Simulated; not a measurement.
One atom moved along a line in SnClF

Theory: DFT PBEsol, scalar-relativistic, plane waves, PAW. Cutoff 420 eV, Γ-centred 8×8×4 k-points, Gaussian smearing of 0.05 eV. No spin polarisation. Energies are free energies at this smearing, counted from the undisturbed cell; pressure is positive in compression.

Zero of the scan (relaxed at this level; it needn't be the usual structure):

```
Sn Cl F
1.0
     3.97126    0.00000    0.00000
     0.00000    3.97126    0.00000
     0.00000    0.00000    7.24200
Sn Cl F
2 2 2
Direct
  0.00000 0.50000 0.79594
  0.50000 0.00000 0.20406
  0.50000 0.00000 0.65124
  0.00000 0.50000 0.34876
  0.50000 0.50000 0.00000
  0.00000 0.00000 0.00000
```

Atom 1 (Sn) is moved by x along the Cartesian unit vector (-0.802, 0.000, 0.597); the cell and all other atoms stay fixed.

Task: Over the sampled range (-0.3000 to 0.3000), is the undisturbed cell the lowest point?

Result: Yes, every other sampled point lies higher.

Task: Which end lies higher in energy, -0.3000 or +0.3000?

Result: +0.3000: 120.5 against 77.9.

Task: Does the gap on the k-mesh survive along the scan?

Result: It is 2.30 eV at the start and stays between 2.12 and 2.39 eV.

The scan:

```csv
x (Å),ΔE (meV/cell)
-0.3000,77.9
-0.1000,8.4
0.0000,0.0
0.2000,45.4
0.3000,120.5
```

Cost: 5 runs of about 4.6 core-minutes in all, on Intel Xeon Processor @ 2.50GHz (Skylake/Cascade Lake) (shared hosts).